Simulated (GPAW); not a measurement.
# HgSe (F-43m) in GPAW: notebook

Aim: see how the results for HgSe move with the level of theory and the settings. Levels: PBE, LDA. Tasks: single point.

Everything below comes from runs of GPAW 26.7.0. Logs are shortened: lines on timing, memory, paths and dates and some standing lists are left out, and cuts for length are marked. The log counts tension as positive stress, the text compression.

## (1) The crystal as given

Symmetry: F-43m, No. 216, cubic system. The conventional cell has a = 6.078 Å, b = 6.078 Å, c = 6.078 Å, α = 90.00°, β = 90.00°, γ = 90.00°. Hg (site symmetry -43m) has 4 Se at 2.63 Å as nearest neighbours. Se (site symmetry -43m) is surrounded by 4 Hg at 2.63 Å.

## (2) Single point, PBE (cell strained at random at fixed volume)

run.py reads:

```python
from ase import Atoms
from ase.dft.bandgap import bandgap
from ase.io import write
from ase.units import GPa
from gpaw import GPAW, PW, setup_paths

setup_paths.insert(0, '.')

atoms = Atoms(['Hg', 'Se'],
              cell=[[0.05936, 2.961476, 2.994215],
                    [3.119466, 0.02882, 3.024755],
                    [3.167735, 3.040286, -0.01945]],
              scaled_positions=[[0.0, 0.0, 0.0],
                                [0.75, 0.75, 0.75]],
              pbc=True)

calc = GPAW(mode=PW(500),
            xc='PBE',
            kpts={'size': (6, 6, 6), 'gamma': True},
            occupations={'name': 'fermi-dirac', 'width': 0.01},
            setups={'Hg': 'jth', 'Se': 'jth'},
            nbands=-9,
            convergence={'density': 1e-05, 'energy': 1e-05},
            maxiter=150,
            txt='gpaw.txt')
atoms.calc = calc
energy = atoms.get_potential_energy()
forces = atoms.get_forces()
stress = atoms.get_stress()
calc.write('gs.gpw')
write('result.traj', atoms)
print(f'Energy: {energy:.6f} eV')
print('Forces (eV/A):')
print(forces.round(4))
print('Stress (GPa):', (stress / GPa).round(3))
print('Fermi level:', round(calc.get_fermi_level(), 4), 'eV')
print(f'Gap: {bandgap(calc)[0]:.4f} eV, direct: {bandgap(calc, direct=True)[0]:.4f} eV')
```

Potentials or basis: JTH PAW 2.0, PBE, pw.

Command:

```sh
$ OMP_NUM_THREADS=1 python run.py
```

gpaw.txt:

```text
__  _  _
 | _ |_)|_||  |
 |__||  | ||/\| - 26.7.0

Input parameters:
  mode=PW(ecut=500.0),
  convergence={'density': 1e-05, 'energy': 1e-05},
  kpts=MonkhorstPack(size=(6, 6, 6), gamma=True),
  maxiter=150,
  nbands=-9,
  occupations=Occupations(name='fermi-dirac', width=0.01),
  setups={'Hg': 'jth', 'Se': 'jth'},
  xc=XC(name='PBE')

Diagonalizing LCAO Hamiltonian
Converting LCAO to pw mode

                      Se

       Hg

Atoms  # Å, Bohr magnetons
|   | symbol |        x |        y |        z |    initial magnetic moments |
|---|--------|----------|----------|----------|-----------------------------|
| 0 |     Hg | 0.000000 | 0.000000 | 0.000000 | ( 0.0000,  0.0000,  0.0000) |
| 1 |     Se | 4.759921 | 4.522937 | 4.499640 | ( 0.0000,  0.0000,  0.0000) |

Unit cell  # Å
| periodic |        x |        y |         z |  lengths |    angles |
|----------|----------|----------|-----------|----------|-----------|
|      yes | 0.059360 | 2.961476 |  2.994215 | 4.211791 | 58.704483 |
|      yes | 3.119466 | 0.028820 |  3.024755 | 4.345232 | 60.402835 |
|      yes | 3.167735 | 3.040286 | -0.019450 | 4.390702 | 59.359205 |

Number of symmetries: 1
Symmetry operations  # r_c * U_cc + t_c -> r_c
|   | kind |            matrix            |
|---|------|------------------------------|
| 0 |  E   |  1, 0, 0,  0, 1, 0,  0, 0, 1 |

BZ-sampling:
  Number of BZ points: 216
  Number of IBZ points: 112

  Monkhorst-Pack size: [6, 6, 6]
  Monkhorst-Pack shift: [0.08333333333333333, 0.08333333333333333, 0.08333333333333333]

K-points  # in reciprocal-cell coordinates
|     |                                coordinates |     weight |
|-----|--------------------------------------------|------------|
|   0 | (  0.00000000,   0.00000000,   0.00000000) | 0.00462963 |
|   1 | (  0.00000000,   0.00000000,   0.16666667) | 0.00925926 |
|   2 | (  0.00000000,   0.00000000,   0.33333333) | 0.00925926 |
|   3 | (  0.00000000,   0.00000000,   0.50000000) | 0.00462963 |
|   4 | (  0.00000000,   0.16666667,  -0.33333333) | 0.00925926 |
|   5 | (  0.00000000,   0.16666667,  -0.16666667) | 0.00925926 |
|   6 | (  0.00000000,   0.16666667,   0.00000000) | 0.00925926 |
|   7 | (  0.00000000,   0.16666667,   0.16666667) | 0.00925926 |
|   8 | (  0.00000000,   0.16666667,   0.33333333) | 0.00925926 |
|   9 | (  0.00000000,   0.16666667,   0.50000000) | 0.00925926 |
| ... |                                            |            |
| 111 | (  0.50000000,   0.50000000,   0.50000000) | 0.00462963 |

Plane wave coefficients: 1439
Cutoff: 500.0 eV

Spin-components: 1 (collinear spins)
Bands:           18
Projectors:      10
Spin-degeneracy: 2
Datatype:        complex128

Density:
  Valence electrons: 18.0
  Components: 1
  Grid points: [24 24 24]
  Charge: 0.0  # |e|

Potential:
  Grid points: [24 24 24]

species:
  Hg:
    name:    Mercury
    Z:       80.0
    valence: 12
    core:    68
    charge:  0.0  # [|e|]
    compensation charges:
      type: sinc
      rc: 1.19  # [Å]
      lmax: 2
    cutoffs:
      filter: 1.27  # [Å]
      core: 2.72  # [Å]
    projectors
    | kind |    occ | energy [eV] | rcut [Å] |
    |------|--------|-------------|----------|
    |   6s |  2.000 |      -6.817 |    1.270 |
    |    s |        |      37.416 |    1.270 |
    |   6p |  0.000 |      -1.046 |    1.270 |
    |    p |        |      61.226 |    1.270 |
    |   5d | 10.000 |      -9.860 |    1.270 |
    |    d |        |       6.803 |    1.270 |

    Using partial waves for Hg as LCAO basis

  Se:
    name:    Selenium
    Z:       34.0
    valence: 6
    core:    28
    charge:  0.0  # [|e|]
    compensation charges:
      type: bessel
      rc: 1.06  # [Å]
      lmax: 2
    cutoffs:
      filter: 1.17  # [Å]
      core: 2.70  # [Å]
    projectors
    | kind |    occ | energy [eV] | rcut [Å] |
    |------|--------|-------------|----------|
    |   4s |  2.000 |     -17.287 |    1.170 |
    |    s |        |      20.409 |    1.170 |
    |   4p |  4.000 |      -6.511 |    1.008 |
    |    p |        |      40.817 |    1.008 |

    Using partial waves for Se as LCAO basis

Reference energy: -600083.862759  # eV

eigensolver:
  PPCG
  Converge bands: occupied
  niter=2

density mixing:
  MSR1-Mixer
  Pratt-step length: 0.05
  Maximum mixing coefficient: 0.75
  Old densities: 10
  SVD Regularization: 0.005
  Good broyden scale: 1.0
  Trust region scale: 1.0
  Backstep threshold: 4.0
  History deletion threshold: 6.0
  Fourier metric: weight=20.0, sigma=0.015

occupation numbers:
  Fermi-Dirac:
    width: 0.0100  # eV

poisson solver:
  ecut: 4000.0  # eV

xc functional:
  name: PBE with 2 nearest neighbor stencil

convergence criteria:
- Maximum integral of absolute [dens]ity change: 1e-05 electrons / valence electron
- Maximum [total energy] change in last 3 cyles: 1e-05 eV / valence electron
- Maximum integral of absolute [eigenst]ate change: 4e-08 eV^2 / valence electron
maximum number of iterations: 150

SCF iterations
|iter     | |      energy | eigst |  dens |
|---------|-|-------------|-------|-------|
|iter:   1| |   -3.905832 | -0.34 |       |
|iter:   2| |   -3.971565 | -0.94 | -1.26 |
|iter:   3| |   -3.818461 | -1.14 | -1.29 |
|iter:   4| |   -3.796113 | -1.82 | -1.76 |
|iter:   5| |   -3.797485 | -2.61 | -2.12 |
|iter:   6| |   -3.797503 | -3.61 | -2.68 |
|iter:   7| |   -3.797522c| -4.62 | -3.14 |
|iter:   8| |   -3.797528c| -5.40 | -3.55 |
|iter:   9| |   -3.797529c| -5.91 | -4.21 |
|iter:  10| |   -3.797529c| -6.50 | -4.84 |
|iter:  11| |   -3.797530c| -6.96 | -5.07c|
|iter:  12| |   -3.797530c| -7.52c| -5.53c|

Converged in 12 steps
Energy contributions relative to reference atoms: (reference = -600083.862759)

Energy contributions:
  Kinetic:          10.555893
  Coulomb:          -7.869583
  Zero:              0.092790
  External:          0.000000
  Xc:               -6.576616
  Entropy:          -0.000027
  Spinorbit:         0.000000
  ----------------------------
  Free energy:      -3.797543
  Extrapolated:     -3.797530

dipole moment: (-22.899579, -21.703320, -21.502575)  # |e|*Ang

Fermi level: 3.257
Eigenvalues  # (at kpt = [0.000, 0.000, 0.000])
| band index |      eig [eV] | occ [0-2] |
|------------|---------------|-----------|
|          0 |       -10.285 |     2.000 |
|          1 |        -4.025 |     2.000 |
|          2 |        -3.982 |     2.000 |
|          3 |        -3.953 |     2.000 |
|          4 |        -3.264 |     2.000 |
|          5 |        -3.228 |     2.000 |
|          6 |         2.242 |     2.000 |
|          7 |         3.104 |     2.000 |
|          8 |         3.223 |     1.933 |
|          9 |         3.290 |     0.067 |
|         10 |         8.473 |     0.000 |
|         11 |         8.689 |     0.000 |
|         12 |         8.972 |     0.000 |
|         13 |        11.764 |     0.000 |
|         14 |        14.324 |     0.000 |
|         15 |        14.798 |     0.000 |
|         16 |        14.886 |     0.000 |
|         17 |        15.319 |     0.000 |

Gap: 0.067 eV
Transition (v -> c):
  (s=0, k=0, n=8, [0.00, 0.00, 0.00]) -> (s=0, k=0, n=9, [0.00, 0.00, 0.00])
No difference between direct/indirect transitions

Forces  # eV/Ang
|        x |        y |        z |
|----------|----------|----------|
|  0.12832 | -0.04266 | -0.24394 |  # Hg   0
| -0.12848 |  0.04264 |  0.24370 |  # Se   1

Stress tensor  # eV/Ang^3
|         x |         y |         z |
|-----------|-----------|-----------|
| -0.032357 |  0.010921 |  0.001488 |
|  0.010921 | -0.034960 | -0.005250 |
|  0.001488 | -0.005250 | -0.034522 |

# Writing to gs.gpw (mode='')
```

Wall time 60 s (1 thread of Arm Neoverse V2, shared host); peak memory 0.22 GiB.

What came out:

```yaml
Free_energy: -3.7975 eV
Pressure: 5.4 GPa
Largest_force: 0.279 eV/Å
Band_gap_on_the_k_mesh: 0.07 eV, direct
```

Forces on the atoms (eV/Å):
```
Hg   0.128 -0.043 -0.244
Se  -0.128  0.043  0.244
```

Levels at points of the mesh, in eV from the valence-band top:
| k point | band 6 | band 7 | band 8 | band 9 | band 10 | band 11 | band 12 | band 13 |
| --- | --- | --- | --- | --- | --- | --- | --- | --- |
| (0.00, 0.00, 0.00) | -6.45 | -0.98 | -0.12 | 0.00 | 0.07 | 5.25 | 5.47 | 5.75 |
| (0.00, 0.00, 0.50) | -6.15 | -5.53 | -0.98 | -0.83 | 1.18 | 6.16 | 6.54 | 6.88 |
| (0.00, 0.50, 0.00) | -6.13 | -5.55 | -1.12 | -0.94 | 1.05 | 6.04 | 6.44 | 7.07 |
| (0.00, 0.50, 0.50) | -6.14 | -5.26 | -2.31 | -2.16 | 2.89 | 3.13 | 8.23 | 9.80 |
| (0.50, 0.00, 0.00) | -6.14 | -5.55 | -1.17 | -1.03 | 0.97 | 6.02 | 6.28 | 7.18 |
| (0.50, 0.00, 0.50) | -6.06 | -5.04 | -2.44 | -2.34 | 2.62 | 2.93 | 8.53 | 9.74 |
| (0.50, 0.50, 0.00) | -6.08 | -5.09 | -2.51 | -2.18 | 2.60 | 3.08 | 8.51 | 9.61 |
| (0.50, 0.50, 0.50) | -6.14 | -5.53 | -1.01 | -0.89 | 1.13 | 6.16 | 6.40 | 6.96 |

Caveat: the cutoff is short for stress and forces, so pressures can be off by a GPa or more; the program truncates these outside data sets; spin-orbit coupling is left out, which moves the levels of the heavy elements.

## (3) Single point, LDA

Changes to run.py since step 2:

```diff
@@ -4,10 +4,8 @@
 from ase.units import GPa
-from gpaw import GPAW, PW, setup_paths
-
-setup_paths.insert(0, '.')
+from gpaw import GPAW, PW
 
 atoms = Atoms(['Hg', 'Se'],
-              cell=[[0.05936, 2.961476, 2.994215],
-                    [3.119466, 0.02882, 3.024755],
-                    [3.167735, 3.040286, -0.01945]],
+              cell=[[0.0, 3.039, 3.039],
+                    [3.039, 0.0, 3.039],
+                    [3.039, 3.039, 0.0]],
               scaled_positions=[[0.0, 0.0, 0.0],
@@ -17,7 +15,6 @@
 calc = GPAW(mode=PW(500),
-            xc='PBE',
+            xc='LDA',
             kpts={'size': (6, 6, 6), 'gamma': True},
             occupations={'name': 'fermi-dirac', 'width': 0.01},
-            setups={'Hg': 'jth', 'Se': 'jth'},
-            nbands=-9,
+            nbands=18,
             convergence={'density': 1e-05, 'energy': 1e-05},
```

Potentials or basis: the program's PAW data sets (release 1.2.1) made for this functional, pw.

Command:

```sh
$ OMP_NUM_THREADS=1 python run.py
```

gpaw.txt:

```text
__  _  _
 | _ |_)|_||  |
 |__||  | ||/\| - 26.7.0

Input parameters:
  mode=PW(ecut=500.0),
  convergence={'density': 1e-05, 'energy': 1e-05},
  kpts=MonkhorstPack(size=(6, 6, 6), gamma=True),
  maxiter=150,
  nbands=18,
  occupations=Occupations(name='fermi-dirac', width=0.01),
  xc=XC(name='LDA')

Diagonalizing LCAO Hamiltonian
Converting LCAO to pw mode

                     Se

       Hg

Atoms  # Å, Bohr magnetons
|   | symbol |        x |        y |        z |    initial magnetic moments |
|---|--------|----------|----------|----------|-----------------------------|
| 0 |     Hg | 0.000000 | 0.000000 | 0.000000 | ( 0.0000,  0.0000,  0.0000) |
| 1 |     Se | 4.558500 | 4.558500 | 4.558500 | ( 0.0000,  0.0000,  0.0000) |

Unit cell  # Å
| periodic |        x |        y |        z |  lengths |    angles |
|----------|----------|----------|----------|----------|-----------|
|      yes | 0.000000 | 3.039000 | 3.039000 | 4.297795 | 60.000000 |
|      yes | 3.039000 | 0.000000 | 3.039000 | 4.297795 | 60.000000 |
|      yes | 3.039000 | 3.039000 | 0.000000 | 4.297795 | 60.000000 |

Number of symmetries: 24
Symmetry operations  # r_c * U_cc + t_c -> r_c
|    | kind |            matrix            |
|----|------|------------------------------|
|  0 |  E   |  1, 0, 0,  0, 1, 0,  0, 0, 1 |
|  1 |  σ   |  1, 0, 0,  0, 0, 1,  0, 1, 0 |
|  2 |  σ   |  1, 0,-1,  0, 1,-1,  0, 0,-1 |
|  3 |  C3  |  1, 0,-1,  0, 0,-1,  0, 1,-1 |
|  4 |  C3  |  1,-1, 0,  0,-1, 1,  0,-1, 0 |
|  5 |  σ   |  1,-1, 0,  0,-1, 0,  0,-1, 1 |
|  6 |  σ   |  0, 1, 0,  1, 0, 0,  0, 0, 1 |
|  7 |  C3  |  0, 1, 0,  0, 0, 1,  1, 0, 0 |
|  8 |  C2  |  0, 1,-1,  1, 0,-1,  0, 0,-1 |
|  9 |  S4  |  0, 1,-1,  0, 0,-1,  1, 0,-1 |
| 10 |  C3  |  0, 0, 1,  1, 0, 0,  0, 1, 0 |
| 11 |  σ   |  0, 0, 1,  0, 1, 0,  1, 0, 0 |
| 12 |  S4  |  0, 0,-1,  1, 0,-1,  0, 1,-1 |
| 13 |  C3  |  0, 0,-1,  0, 1,-1,  1, 0,-1 |
| 14 |  S4  |  0,-1, 1,  1,-1, 0,  0,-1, 0 |
| 15 |  C2  |  0,-1, 1,  0,-1, 0,  1,-1, 0 |
| 16 |  C3  |  0,-1, 0,  1,-1, 0,  0,-1, 1 |
| 17 |  S4  |  0,-1, 0,  0,-1, 1,  1,-1, 0 |
| 18 |  S4  | -1, 1, 0, -1, 0, 1, -1, 0, 0 |
| 19 |  C3  | -1, 1, 0, -1, 0, 0, -1, 0, 1 |
| 20 |  C3  | -1, 0, 1, -1, 1, 0, -1, 0, 0 |
| 21 |  S4  | -1, 0, 1, -1, 0, 0, -1, 1, 0 |
| 22 |  σ   | -1, 0, 0, -1, 1, 0, -1, 0, 1 |
| 23 |  C2  | -1, 0, 0, -1, 0, 1, -1, 1, 0 |

BZ-sampling:
  Number of BZ points: 216
  Number of IBZ points: 16

  Monkhorst-Pack size: [6, 6, 6]
  Monkhorst-Pack shift: [0.08333333333333333, 0.08333333333333333, 0.08333333333333333]

K-points  # in reciprocal-cell coordinates
|     |                                coordinates |     weight |
[... 74 lines left out ...]
    |   4s |  2.000 |     -17.472 |    0.847 |
    |   4p |  4.000 |      -6.656 |    1.005 |
    |    s |        |       9.739 |    0.847 |
    |    p |        |      20.555 |    1.005 |
    |    d |        |       0.000 |    0.847 |

    Using partial waves for Se as LCAO basis

Reference energy: -598882.134720  # eV

eigensolver:
  PPCG
  Converge bands: occupied
  niter=2

density mixing:
  MSR1-Mixer
  Pratt-step length: 0.05
  Maximum mixing coefficient: 0.75
  Old densities: 10
  SVD Regularization: 0.005
  Good broyden scale: 1.0
  Trust region scale: 1.0
  Backstep threshold: 4.0
  History deletion threshold: 6.0
  Fourier metric: weight=20.0, sigma=0.015

occupation numbers:
  Fermi-Dirac:
    width: 0.0100  # eV

poisson solver:
  ecut: 4000.0  # eV

xc functional:
  name: None

convergence criteria:
- Maximum integral of absolute [dens]ity change: 1e-05 electrons / valence electron
- Maximum [total energy] change in last 3 cyles: 1e-05 eV / valence electron
- Maximum integral of absolute [eigenst]ate change: 4e-08 eV^2 / valence electron
maximum number of iterations: 150

SCF iterations
|iter     | |      energy | eigst |  dens |
|---------|-|-------------|-------|-------|
|iter:   1| |   -6.496680 | -0.21 |       |
|iter:   2| |   -6.438839 | -2.23 | -1.40 |
|iter:   3| |   -6.278276 | -1.91 | -1.44 |
|iter:   4| |   -6.286123 | -2.81 | -1.91 |
|iter:   5| |   -6.289138 | -3.45 | -2.30 |
|iter:   6| |   -6.289265 | -5.13 | -3.35 |
|iter:   7| |   -6.289281c| -5.63 | -3.73 |
|iter:   8| |   -6.289281c| -7.11 | -4.44 |
|iter:   9| |   -6.289281c| -7.58c| -5.10c|

Converged in 9 steps
Energy contributions relative to reference atoms: (reference = -598882.134720)

Energy contributions:
  Kinetic:          30.875190
  Coulomb:         -25.631036
  Zero:             -2.270813
  External:          0.000000
  Xc:               -9.262533
  Entropy:          -0.000177
  Spinorbit:         0.000000
  ----------------------------
  Free energy:      -6.289370
  Extrapolated:     -6.289281

dipole moment: (-17.586941, -17.586941, -17.586941)  # |e|*Ang

Fermi level: 4.156
Eigenvalues  # (at kpt = [0.000, 0.000, 0.000])
| band index |      eig [eV] | occ [0-2] |
|------------|---------------|-----------|
|          0 |       -58.931 |     2.000 |
|        ... |               |           |
|          5 |        -3.141 |     2.000 |
|          6 |        -3.141 |     2.000 |
|          7 |        -2.415 |     2.000 |
|          8 |        -2.415 |     2.000 |
|          9 |         3.094 |     2.000 |
|         10 |         4.149 |     1.333 |
|         11 |         4.149 |     1.333 |
|         12 |         4.149 |     1.333 |
|         13 |         9.550 |     0.000 |
|         14 |         9.550 |     0.000 |
|         15 |         9.550 |     0.000 |
|         16 |        12.466 |     0.000 |
|         17 |        15.491 |     0.000 |

No gap
No difference between direct/indirect transitions

Forces  # eV/Ang
|        x |        y |        z |
|----------|----------|----------|
| -0.00000 | -0.00000 | -0.00000 |  # Hg   0
| -0.00000 |  0.00000 |  0.00000 |  # Se   1

Stress tensor  # eV/Ang^3
|         x |         y |         z |
|-----------|-----------|-----------|
|  0.000831 | -0.000000 | -0.000000 |
| -0.000000 |  0.000831 |  0.000000 |
| -0.000000 |  0.000000 |  0.000831 |

# Writing to gs.gpw (mode='')
```

Run time: 7.6 s. Hardware: 1 thread of Arm Neoverse V2, shared host; peak memory 0.14 GiB.

Results:

* Free energy: -6.2894 eV
* Pressure: -0.1 GPa
* Band gap on the k mesh: none (metal or under the smearing width)

Levels at points of the mesh, in eV from the Fermi level:
```
           k point  band 10  band 11  band 12  band 13  band 14
(0.00, 0.00, 0.00)    -1.06    -0.01    -0.01    -0.01     5.39
(0.50, 0.50, 0.00)    -5.14    -2.35    -2.35     2.75     2.79
(0.50, 0.50, 0.50)    -5.57    -1.00    -1.00     1.02     6.16
```

Caveat: the cutoff is short for stress and forces, so pressures can be off by a GPa or more. Spin-orbit coupling is left out, which matters for the levels of Hg.
